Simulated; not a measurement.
**LaNi2Ge2 (I4/mmm): equation of state**

An exercise on one series of results from a longer session: the logs are not shown, and one member is left open.

Computed with an electronic-structure code (DFT r²SCAN, scalar-relativistic, plane waves, PAW, unless a step's input says otherwise).

## The system as given

Symmetry: I4/mmm, No. 139, tetragonal system. Conventional cell: a = 4.183 Å, b = 4.183 Å, c = 9.903 Å, α = 90.00°, β = 90.00°, γ = 90.00°. La (site symmetry 4/mmm) has 8 Ni at 3.24 Å and 10 Ge at 3.25 to 3.60 Å as nearest neighbours. Around Ni (site symmetry -4m2) lie 4 Ge at 2.38 Å. Ge (site symmetry 4mm) has 4 Ni at 2.38 Å and 1 Ge at 2.70 Å as nearest neighbours.

Coordinates:

```xyz
5
Lattice="-2.0917 2.0917 4.9513 2.0917 -2.0917 4.9513 2.0917 2.0917 -4.9513" Properties=species:S:1:pos:R:3 pbc="T T T"
La    0.0000    0.0000    0.0000
Ni    2.0917    0.0000    2.4756
Ni    0.0000    2.0917    2.4756
Ge    0.0000    0.0000    6.3013
Ge    0.0000    0.0000    3.6013
```

An earlier run at r²SCAN left this cell at 17.330 Å³/atom and 0.00 GPa (14×14×14 mesh).

Volume factors to run: 0.980, 1.020, 0.960, 1.040.

Set-up of the first run:

Contents of input.yaml:

```yaml
crystal:
  lattice:
    - [-2.0776131701, 2.0776131701, 4.9180623455]
    - [2.0776131701, -2.0776131701, 4.9180623455]
    - [2.0776131701, 2.0776131701, -4.9180623455]
  atoms:
    - { symbol: La, position: [0.0, 0.0, 0.0] }
    - { symbol: Ni, position: [0.25, 0.75, 0.5] }
    - { symbol: Ni, position: [0.75, 0.25, 0.5] }
    - { symbol: Ge, position: [0.6363258828, 0.6363258828, 0.0] }
    - { symbol: Ge, position: [0.3636741172, 0.3636741172, 0.0] }
basis:
  ecutwfc: 500
  ecutrho_ratio: 4
kpoints:
  mp_grid: { grid: [14, 14, 14] }
hamiltonian:
  xc: r2scan
scf:
  occupations: { method: gaussian, width: 0.05 }
output:
  forces: true
  stress: true
  eigenvalues: true
relax:
  f_tol: 0.01
  max_steps: 40
  cell: { stress_tol: 0.1, fix: [volume] }
```

Command:

```console
$ dft run input.yaml --threads 2 --pin off --max-ram 5120MiB --backend cpu --events-out ev --progress --plain --runs-dir out
```

Among the steps run: Scaling the volume by 0.980; Scaling the volume by 1.020; Volume × 0.960; At 1.040 of the relaxed volume.

One of the session's tables, all rows but one given; the rest of the session is left out.

| volume (Å³/atom) | energy (meV/atom) | pressure (GPa) |
| --- | --- | --- |
| 16.636 | 10.44 | 5.05 |
| 16.983 | ? | ? |
| 17.330 | 0.00 | 0.00 |
| 17.676 | 2.36 | -2.10 |
| 18.023 | 8.97 | -3.93 |

Estimate the missing values for volume (Å³/atom) = 16.983.

Worked estimate for «energy (meV/atom)». A straight line through the neighbours (16.636, 10.44) and (17.330, 0.00) gives 10.44 + (0.00 − 10.44) × (16.983 − 16.636) / (17.330 − 16.636) = 5.22; a parabola fitted to 3 rows on both sides gives 2.69.

The run gave: energy (meV/atom): 2.49; pressure (GPa): 2.37. In «energy (meV/atom)» the line misses by +2.73 and the parabola by +0.20.

volume (Å³/atom), energy (meV/atom) and a bar:
```
    16.64       10.4 ##############################
    16.98        2.5 #######
    17.33        0.0 
    17.68        2.4 #######
    18.02        9.0 ##########################
```

Wall-clock times with 5 atoms in the input, where recorded: r2SCAN single point, 3.3 min; r2SCAN fixed-volume relaxation (4 runs), 3.1 to 3.8 min each. They ran on 2 threads of Intel Xeon Platinum 8375C (Ice Lake). This isn't a like-for-like benchmark. The hosts were shared, and the program was a development build.
